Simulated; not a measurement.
# BaTiO3: Quadrupolar parameters

The cell is a COD entry whose atoms were relaxed with PBE, the cell held.

```
Ba Ti O
1.0
     3.98550    0.00000    0.00000
     0.00000    2.83690    2.84515
     0.00000   -2.83690    2.84515
Ba Ti O
1 1 3
Direct
  0.00000 0.00667 0.00667
  0.50000 0.52039 0.52039
  0.00000 0.49216 0.49216
  0.50000 0.49314 0.98451
  0.50000 0.98451 0.49314
```

Sites (sets of like atoms) are named by element and the number of their first atom in this list.

Method: Kohn–Sham DFT, PBE, plane waves and PAW (field gradients read without the response of the frozen cores, which leaves them typically 4 to 6 % off), scalar-relativistic, 420 eV cutoff, Γ-centred 5×5×5 k-points, Fermi–Dirac smearing 0.02 eV.

Conventions: |V_zz| ≥ |V_yy| ≥ |V_xx|, η = (V_xx − V_yy)/V_zz, C_Q = eQV_zz/h. Directions are in the Cartesian axes of the cell vectors above, for the atom listed; none is given where the gradient is under 0.02 or η is above 0.95.

Q: Give the quadrupolar parameters of the distinct sites.

A: 

```tsv
site	first atom	first shell	V_zz (10²¹ V/m²)	η	direction of V_zz (x, y, z)
Ba	1	12 O at 2.76–2.93 Å	0.51	0.52	1.00 0.00 0.00
Ti	2	6 O at 1.87–2.16 Å	0.87	0.52	0.00 0.00 1.00
O3	3	2 Ti at 2.00 Å, angle 171°; also 4 Ba at 2.76–2.93 Å	2.93	0.01	1.00 0.00 0.00
O4	4	2 Ti at 1.87–2.16 Å, angle 174°; also 4 Ba at 2.79–2.87 Å	2.03	0.01	0.00 -0.68 0.73
```

At O3 and O4 V_zz points along the line of its two bonds (within 3°) in each case.

Without spin–orbit coupling (the program notes it for Ba) the gradients can shift by some per cent, and by up to a factor of two, as the program warns.

The relaxation (7 steps) took 22 s of wall time (22 s of CPU time) and 0.45 GiB at its peak, on 1 thread of Intel Xeon Platinum 8488C (Sapphire Rapids) (x86_64; 16 cores open to the job, memory cap 3.0 GiB, no GPU), a shared host with a load of 0.2 a core.
